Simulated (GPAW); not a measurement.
Crystal: Mg.

```
Mg
1.0
    -1.83599    1.83599    1.67940
     1.83599   -1.83599    1.67940
     1.83599    1.83599   -1.67940
Mg
1
Direct
  0.00000 0.00000 0.00000
```

This isn't the form of Mg at room conditions, which is hcp.

| Item | Value |
| --- | --- |
| Program | GPAW 26.7.0 |
| Task | relaxation of cell and atoms |
| Functional | RPBE |
| Potentials or basis | the program's PAW data sets (release 1.2.1) made for this functional |
| Cutoff | 800 eV |
| Basis | pw |
| k mesh | 11 × 11 × 11 |
| Occupations | fermi-dirac, width 0.05 eV |
| Spin | no spin polarisation |

At the start: pressure 1.6 GPa; volume 22.64 Å³/atom.

Task: Where does the relaxation end?

Result: Over 8 steps the energy falls by 8.3 meV/atom and the volume is 23.48 Å³/atom (+3.7 %); space group Im-3m (No. 229, to 0.05 Å).

The path:
```csv
step,energy change (eV),largest force (eV/Å),pressure (GPa),volume (Å³)
1,0.0000,0.0000,1.65,22.64
2,-0.0021,0.0000,1.25,22.87
3,-0.0054,0.0000,0.02,23.65
4,-0.0054,0.0000,-0.03,23.68
5,-0.0056,0.0000,-0.18,23.77
6,-0.0060,0.0000,-0.55,23.99
7,-0.0063,0.0000,-0.49,23.94
8,-0.0083,0.0000,0.06,23.48
```

Final structure:
```
Mg
1.0
    -1.79967    1.79967    1.81247
     1.79967   -1.79967    1.81247
     1.79967    1.79967   -1.81247
Mg
1
Direct
  0.00000 0.00000 0.00000
```

Caveat: the real-space grid changes only in steps as the cell moves.

Cost: the RPBE cell relaxation behind this took 3.9 min (wall time) on one thread of Arm Neoverse V1. The host was shared with other jobs, which can slow a run.
